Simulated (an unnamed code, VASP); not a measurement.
**HRh: VASP beside the unnamed code**

```
Rh H
1.0
     0.00000    2.01248    2.01248
     2.01248    0.00000    2.01248
     2.01248    2.01248    0.00000
Rh H
1 1
Direct
  0.00678 0.97887 0.98294
  0.48895 0.51644 0.50036
```

Change from the starting cell: atoms moved at random, drawn with an rms of 0.05 Å.

Alike in both runs: task single point; functional PBE; k mesh 11 × 11 × 11; occupations fermi-dirac, width 0.05 eV; no spin polarisation.

|  | VASP | unnamed code |
| --- | --- | --- |
| version | VASP 6.6.1 | unnamed code |
| potentials or method | VASP PAW PBE potentials, release 64 (Rh_pv, H) | unnamed-code PAW |
| plane-wave cutoff (eV) | 520 | 420 |
| valence electrons in the cell | 16 | 18 |

VASP gave:

- gap on the k mesh at the Fermi level (eV): none
- pressure (GPa): 2.9
- largest component of the traceless stress (GPa): 0.48
- rms of the force components (eV/Å): 0.026

Problem. Estimate the unnamed code's values.

Solution. gap on the k mesh at the Fermi level (eV): none; pressure (GPa): 3.0; largest component of the traceless stress (GPa): 0.46; rms of the force components (eV/Å): 0.026.

Atom by atom the forces differ by 0.001 eV/Å (rms over components). A gap of «none» marks a metal or a gap that the smearing closes. The two sets of potentials don't hold the same shells in valence.

Run times:

|  | VASP | unnamed code |
| --- | --- | --- |
| wall time | not given | 5.8 s |
| run on | 1 core | 2 threads |
| processor | AMD EPYC 9R45 (Zen 5) | Arm Neoverse V1 |
| launch command | `mpirun -np 1 vasp_std > vasp.out` | `dft run input.yaml --threads 2 --pin off --max-ram 5120MiB --backend cpu --events-out ev --progress --plain --runs-dir out` |

Each run was timed once on a shared host, so it is rough. A time includes anything else that the run computed. The unnamed code was a development build.
